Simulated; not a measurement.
The system is Cu3N.

```
Cu N
1.0
     3.80700    0.00000    0.00000
     0.00000    3.80700    0.00000
     0.00000    0.00000    3.80700
Cu N
3 1
Direct
  0.00000 0.00000 0.50000
  0.00000 0.50000 0.00000
  0.50000 0.00000 0.00000
  0.00000 0.00000 0.00000
```

Base run:

```yaml
Program: an electronic-structure code
Functional: PBEsol
Potentials_or_basis: all-electron LAPW, scalar-relativistic
Cutoff: 410 eV (chosen from the basis error)
Basis_error_allowed: 0.002 eV/atom
k_mesh: 7 × 7 × 7
Occupations: fermi-dirac, width 0.05 eV
Spin: no spin polarisation
```

Its results: pressure -4.2 GPa.

Task: The run is repeated on the same cell with these changes: functional from PBEsol to LDA. What comes out?

Result: Pressure -8.7 GPa.

LDA binds more tightly than PBEsol, so the same cell stands under less pressure.

Wall time of the runs with 4 atoms in the input: LDA band structure, 16 s; PBEsol band structure, 17 s. They ran on 2 threads of Arm Neoverse V2. Each time covers all that its run computed. The hosts were shared, so the times are rough. The program was a development build.
